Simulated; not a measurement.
# Gd2SO2 (P-3m1): reference runs

Aim: a first look at Gd2SO2 with PBE, on the cell as given and on a disturbed one.

Everything below comes from runs of the program. Logs are shortened: lines on timing, memory, paths and dates and some standing lists are left out, and cuts for length are marked.

### Step 1. The structure

The structure is trigonal, space group P-3m1 (No. 164). Conventional cell: a = 3.851 Å, b = 3.851 Å, c = 6.664 Å, α = 90.00°, β = 90.00°, γ = 120.00°. Gd (site symmetry 3m) has 4 O at 2.33 to 2.40 Å as nearest neighbours. Around S (site symmetry -3m) lie 6 Gd at 2.85 Å. O (site symmetry 3m) has 4 Gd at 2.33 to 2.40 Å as nearest neighbours.

### Step 2. Single point, PBE, collinear spin, ferromagnetic start

Input file input.yaml:

```yaml
crystal:
  lattice:
    - [3.851, 0.0, 0.0]
    - [-1.9255, 3.33506383, 0.0]
    - [0.0, 0.0, 6.664]
  atoms:
    - { symbol: Gd, position: [0.3333333333, 0.6666666667, 0.732], spin: 7.0 }
    - { symbol: Gd, position: [0.6666666667, 0.3333333333, 0.268], spin: 7.0 }
    - { symbol: S, position: [0.0, 0.0, 0.0] }
    - { symbol: O, position: [0.6666666667, 0.3333333333, 0.628] }
    - { symbol: O, position: [0.3333333333, 0.6666666667, 0.372] }
hamiltonian:
  xc: pbe
  pseudopotentials: { kind: paw }
magnetization:
  spin_polarized: true
kpoints:
  mp_grid: { grid: [8, 8, 4] }
scf:
  occupations: { method: fermi_dirac, width: 0.05 }
output:
  forces: true
  stress: true
  eigenvalues: true
```

Potentials or basis: built-in PAW.

Run with:

```bash
$ dft run input.yaml --threads 2 --pin off --max-ram 5120MiB --backend cpu --events-out ev --progress --plain --runs-dir out
```

Output:

```text
Warning: RAYON_NUM_THREADS=2 ignored (pool sized by the plan → 2); use --threads N
Engine: dft, x86_64-unknown-linux-gnu
Pseudopotentials: kind: paw
Pseudopotential: Gd, paw, valence charge 18, recommended cutoff 420 eV (normal), Gd.paw
Pseudopotential: S, paw, valence charge 6, recommended cutoff 420 eV (normal), S.paw
Pseudopotential: O, paw, valence charge 6, recommended cutoff 420 eV (normal), O.paw
Functional definition: PBE
  parameter kappa = 0.804
  parameter beta = 0.06672455060314922
  exchange = pbe_x(kappa = kappa, mu = beta*pi^2/3)
  correlation = pbe_c(beta = beta)
Crystal: 5 atoms, lattice volume = 85.588 Å³
Basis set: ecut = 420 eV, 1655 PW (Γ), exchange–correlation on 54×54×90 points (8 copies of the dense FFT grid, shifted against one another)
Bands: 41, of which v1, the nominal top of the filled ones, is band 27 counted from 1 (26 counted from 0)
Symmetry: 12 space group operations
Space group: P-3m1 (ITA 164), of the structure as read, at distance tolerance 4.4e-5 Å
Magnetic group: BNS 164.85 (UNI 1315), of the structure as read, at distance tolerance 4.4e-5 Å
k-points: 35 of 256
Non-local potential: Gd, projectors of the file, l = 0: 3, l = 1: 2, l = 2: 2, l = 3: 3
Non-local potential: S, projectors of the file, l = 0: 2, l = 1: 2, l = 2: 2
Non-local potential: O, projectors of the file, l = 0: 2, l = 1: 2, l = 2: 1
PAW form: soft (Blöchl's): semilocal exchange-correlation on the pseudo side does not see the compensation charge
PAW one-centre angular grid: Gd, 590 points (default); XC on 64 Gauss nodes
PAW one-centre angular grid: S, 110 points (default); XC on 64 Gauss nodes
PAW one-centre angular grid: O, 110 points (default); XC on 64 Gauss nodes
Initial density: superposition of atomic densities (chi_scale 0.1, normalization cell, long waves kept (reshape's long-wave potential 0.32 eV rms))
Starting moments: Σ|m| = 14 μB on 2 of 5 sites
Initial wavefunctions: pseudopotential atomic-orbital guess
Functional: x = pbe(κ = 0.804, μ = 0.2195149727645171), c = pbe(β = 0.06672455060314922)
SCF iter   1: F=—  HF=-20713.550731 eV  |F-HF|=—  |Δ(HF+E_count)|=         —  Δρ=5.26e-2 (↑5.26e-2 ↓5.17e-2)  dr2=1.18e1  dr2_m=3.33e-1  M=13.999 μB ∫|m|=13.999 μB  β_m=0.30  ethr=3.10e-3  ⟨swp⟩=5.8  Hψ=10729  notcnv=0
Mixer restart at iter 1: flushing history
preconditioner: auto → Resta (q_TF=auto, 2.527 Å⁻¹)  ε∞=7.0  [insulator: Δε(μ)=0.402 eV  Ē_g=11.601 eV  σ=0.050 eV  W_gap=0.87  n_scr=22 (ndim 8)  ℏωp=28.4 eV  f_vac=0.000  D(μ)=0.02/eV (n_scr^D=0)  ε∞_Penn≈7.0]
spin=Collinear: Resta preconditioning applied to the charge; magnetization (m = ρ↑ − ρ↓) channel mixes plain (no charge-response kernel on spin).
SCF iter   2: F=—  HF=-20711.788885 eV  |F-HF|=—  |Δ(HF+E_count)|=    1.76e0  Δρ=2.62e-2 (↑2.32e-2 ↓2.62e-2)  dr2=2.05e0  dr2_m=2.62e-1  M=14.000 μB ∫|m|=14.000 μB  β_m=0.38  ethr=3.10e-3  ⟨swp⟩=3.0  Hψ=6357  notcnv=0  defer=148
SCF iter   3: F=—  HF=-20711.752254 eV  |F-HF|=—  |Δ(HF+E_count)|=   3.66e-2  Δρ=1.81e-2 (↑1.39e-2 ↓1.81e-2)  dr2=7.26e-1  dr2_m=1.22e-1  M=14.000 μB ∫|m|=14.000 μB  β_m=0.54  ethr=3.10e-3  ⟨swp⟩=3.0  Hψ=4484  notcnv=0  defer=148
SCF iter   4: F=—  HF=-20711.939329 eV  |F-HF|=—  |Δ(HF+E_count)|=   1.87e-1  Δρ=6.05e-3 (↑3.38e-3 ↓6.05e-3)  dr2=8.69e-2  dr2_m=3.56e-3  M=14.000 μB ∫|m|=14.001 μB  β_m=0.66  ethr=1.34e-3  ⟨swp⟩=3.5  Hψ=5801  notcnv=0  defer=148
SCF iter   5: F=—  HF=-20711.971483 eV  |F-HF|=—  |Δ(HF+E_count)|=   3.22e-2  Δρ=2.07e-3 (↑1.47e-3 ↓2.07e-3)  dr2=1.34e-2  dr2_m=5.91e-4  M=14.000 μB ∫|m|=14.003 μB  β_m=0.68  ethr=1.61e-4  ⟨swp⟩=3.6  Hψ=6373  notcnv=0  defer=295
SCF iter   6: F=—  HF=-20711.970636 eV  |F-HF|=—  |Δ(HF+E_count)|=   8.48e-4  Δρ=7.84e-4 (↑7.84e-4 ↓6.06e-4)  dr2=1.94e-3  dr2_m=1.16e-4  M=14.000 μB ∫|m|=14.006 μB  β_m=0.84  ethr=2.48e-5  ⟨swp⟩=2.3  Hψ=4853  notcnv=0  defer=306
SCF iter   7: F=—  HF=-20711.972373 eV  |F-HF|=—  |Δ(HF+E_count)|=   1.74e-3  Δρ=3.41e-4 (↑2.71e-4 ↓3.41e-4)  dr2=5.73e-4  dr2_m=7.63e-6  M=14.000 μB ∫|m|=14.006 μB  β_m=0.92  ethr=3.59e-6  ⟨swp⟩=2.0  Hψ=4615  notcnv=0  defer=306
SCF iter   8: F=—  HF=-20711.972744 eV  |F-HF|=—  |Δ(HF+E_count)|=   3.71e-4  Δρ=1.31e-4 (↑8.98e-5 ↓1.31e-4)  dr2=6.30e-5  dr2_m=2.68e-6  M=14.000 μB ∫|m|=14.006 μB  β_m=0.96  ethr=1.06e-6  ⟨swp⟩=2.0  Hψ=4005  notcnv=0  defer=306
SCF iter   9: F=—  HF=-20711.972633 eV  |F-HF|=—  |Δ(HF+E_count)|=   1.11e-4  Δρ=2.66e-5 (↑2.56e-5 ↓2.66e-5)  dr2=3.10e-6  dr2_m=7.14e-8  M=14.000 μB ∫|m|=14.006 μB  β_m=0.98  ethr=1.17e-7  ⟨swp⟩=2.1  Hψ=4231  notcnv=0  defer=306
SCF iter  10: F=—  HF=-20711.972635 eV  |F-HF|=—  |Δ(HF+E_count)|=   1.54e-6  Δρ=2.08e-5 (↑1.07e-5 ↓2.08e-5)  dr2=8.44e-7  dr2_m=2.68e-8  M=14.000 μB ∫|m|=14.006 μB  β_m=0.92  ethr=5.74e-9  ⟨swp⟩=2.3  Hψ=4329  notcnv=0  defer=306
SCF iter  11: F=—  HF=-20711.972635 eV  |F-HF|=—  |Δ(HF+E_count)|=   1.34e-7  Δρ=8.54e-6 (↑8.54e-6 ↓6.68e-6)  dr2=1.66e-7  dr2_m=8.40e-10  M=14.000 μB ∫|m|=14.006 μB  β_m=0.75  ethr=1.56e-9  ⟨swp⟩=2.1  Hψ=4277  notcnv=0  defer=306
SCF iter  12: F=-20711.972635 eV  HF=-20711.972635 eV  |F-HF|=1.10e-9  |Δ(HF+E_count)|=   2.54e-8  Δρ=1.91e-6 (↑1.91e-6 ↓8.52e-7)  dr2=3.57e-9  dr2_m=5.91e-10  M=14.000 μB ∫|m|=14.006 μB  ethr=1.85e-10  ⟨swp⟩=11.4  Hψ=13916  notcnv=0
SCF 1 converged in 12 iterations: F = -20711.972635 eV  dr2 = 3.57e-9
SCF converged after 12 iterations
Magnetization: 14.0000 μB (34.0000 up, 20.0000 down)
Absolute magnetization: 14.0066 μB (∫|ρ↑−ρ↓|, with the PAW one-centre terms)
Spin contamination: 0.0146 ħ² per cell (⟨S²⟩ above its minimum at these occupations)
Per-site moments (μB) at R_I (Å): [(6.8012544506928565, 0.9606669762528007), (6.801254450692857, 0.9606669762528008), (0.003944658102769833, 1.1763864223470022), (0.0077805860670595505, 0.9606669762528007), (0.0077805860670555945, 0.9606669762528008)]
Free energy (F): -20711.972635 eV
Harris-Foulkes:  -20711.972635 eV  (|F-HF|=1.10e-9)
Internal energy: -20711.972635 eV  (E = F + TS)
E sigma→0 (E₀):  -20711.972635 eV
Fermi energy:    11.917543 eV
--- Per-component energies (eV) ---
  E_band       = 27.227136
  E_kinetic    = 1266.824834
  E_local      = -4927.428929  (includes V_loc(G=0)·N_el)
  E_nonlocal   = 701.138787
  E_hartree    = 2028.731848
  E_xc         = -716.013929
  E_vxc        = -787.830614  (∫ρ·V_xc dr)
  E_paw        = -13814.535067  (= ΣΔE_a)
  E_vpaw       = -282.944039  (= ΣTr[D̂ρ^β])
  E_aug_tail   = 0.004854  (compensation charges beyond the density's cutoff)
  E_ewald      = -5250.695034
  E_smearing   = -0.000000  (= −TS)
  E_closure    = -0.000000  (closes the sum)
  Σ components = -20711.972635   (vs F -20711.972635, Δ=0.00e0)
--- Forces (eV/Å), atoms counted from 1 ---
  atom   1  Gd    -0.00000000     0.00000000    -1.69538517
  atom   2  Gd     0.00000000    -0.00000000     1.69538517
  atom   3  S     -0.00000000     0.00000000     0.00000000
  atom   4  O      0.00000000    -0.00000000     0.44213734
  atom   5  O     -0.00000000     0.00000000    -0.44213734
  max |Σ_I F_I| component: 2.22e-16 eV/Å
--- Stress (GPa, compression-positive) ---
        0.049057       0.000000      -0.000000
        0.000000       0.049057       0.000000
        0.000000       0.000000      -0.067108
  P = ⅓ Tr σ = 0.0103 GPa (0.103 kbar)
--- Band table (eV; the first three rows and the last of 70) ---
  k-point 0 ↑: bands = ["-32.2416", "-32.2161", "-10.2363", "-9.5715", "-9.5715", "-9.5456", "-9.5196", "-9.5196", "-5.3093", "-5.2387", "-0.4688", "7.3718", "7.6489", "7.6963", "7.6963", "7.8853", "7.8853", "8.1322", "8.1377", "8.1377", "8.2739", "8.2861", "8.2861", "8.3388", "8.3409", "8.5421", "8.5577", "8.5577", "8.6183", "8.6183", "8.8121", "10.6746", "10.6746", "10.8206", "14.3949", "14.8267", "14.8267", "15.4645", "16.7001", "16.7001", "16.8585"]
  k-point 1 ↑: bands = ["-32.2396", "-32.2182", "-10.1857", "-9.6158", "-9.5685", "-9.5685", "-9.5226", "-9.5226", "-5.2680", "-5.2318", "-0.5225", "7.3431", "7.6468", "7.6468", "7.7427", "7.9064", "7.9064", "8.1144", "8.1426", "8.1426", "8.2689", "8.2953", "8.2953", "8.3390", "8.3407", "8.3958", "8.3958", "8.4194", "8.8079", "8.8079", "9.1344", "10.4590", "10.6921", "10.6921", "14.3937", "15.0016", "15.0016", "15.8843", "16.3369", "16.3369", "17.1073"]
  k-point 2 ↑: bands = ["-32.2370", "-32.2208", "-10.1196", "-9.7011", "-9.5651", "-9.5651", "-9.5261", "-9.5261", "-5.2469", "-5.2045", "-0.5764", "7.3206", "7.6051", "7.6051", "7.8515", "7.9213", "7.9213", "8.0744", "8.1490", "8.1490", "8.2644", "8.3121", "8.3121", "8.3192", "8.3192", "8.3392", "8.3404", "8.3581", "8.8999", "8.8999", "9.6860", "9.8319", "10.7160", "10.7160", "14.3885", "15.2003", "15.2003", "16.0552", "16.0552", "16.3778", "17.3284"]
  k-point 34 ↓: bands = ["-29.1585", "-29.1553", "-8.6493", "-8.5841", "-7.6883", "-7.6693", "-7.4516", "-7.4355", "-4.1086", "-4.0856", "-0.1081", "7.2530", "7.8018", "8.2198", "8.7390", "9.0535", "9.2202", "9.5422", "9.7906", "9.9459", "13.3710", "13.4089", "13.4213", "13.4814", "13.5033", "13.5213", "13.5217", "13.5436", "13.5687", "13.5858", "13.6958", "13.7071", "13.7734", "13.7970", "15.6690", "15.7460", "17.1132", "17.2122", "17.9417", "18.4376", "18.5174"]
```

Run time: 6.8 s. Hardware: 2 threads of Intel Xeon Platinum 8488C (Sapphire Rapids), shared host; peak memory 0.59 GiB.

Results:

| Property | Result |
| --- | --- |
| Free energy | -20711.9726 eV |
| Pressure | 0.0 GPa |
| Largest force | 1.695 eV/Å |
| Band gap on the k mesh | 2.30 eV, direct |
| Net moment | 14.00 μB per cell |
| Absolute moment | 14.01 μB per cell |
| Site moments | Gd +6.80; S +0.00; O +0.01 μB |

Forces on the atoms (eV/Å):
```
Gd   0.000  0.000 -1.695
Gd   0.000  0.000  1.695
S    0.000  0.000  0.000
O    0.000  0.000  0.442
O    0.000  0.000 -0.442
```

Levels at points of the mesh, in eV from the valence-band top:
Spin up:
```csv
k point,band 31,band 32,band 33,band 34,band 35,band 36,band 37,band 38
"(0.00, 0.00, 0.00)",-2.01,-0.15,-0.15,0.00,3.57,4.01,4.01,4.64
"(0.00, 0.00, -0.50)",-1.13,-0.99,-0.10,-0.10,3.57,4.38,4.38,5.23
"(0.00, -0.50, 0.00)",-1.00,-0.94,-0.89,-0.64,3.14,5.36,5.59,5.69
"(0.00, -0.50, -0.50)",-1.37,-1.25,-0.80,-0.57,3.93,4.62,5.57,6.14
```
Spin down:
```csv
k point,band 18,band 19,band 20,band 21,band 22,band 23
"(0.00, 0.00, 0.00)",-0.55,-0.55,-0.33,2.30,2.62,2.62
"(0.00, 0.00, -0.50)",-1.23,-0.55,-0.55,2.44,2.52,2.62
"(0.00, -0.50, 0.00)",-1.22,-1.13,-0.99,2.34,2.57,2.63
"(0.00, -0.50, -0.50)",-1.52,-1.02,-0.78,2.39,2.59,2.61
```

Caveat: spin-orbit coupling is left out, which moves the levels of the heavy elements; without U or exact exchange the f levels are misplaced, which can shift volumes; forces of over 1 eV/Å show positions far from the minimum, so gaps and moduli don't describe the material at rest. The state reached can hang on the start; a lower one may exist.

[end of part 1 of 2]
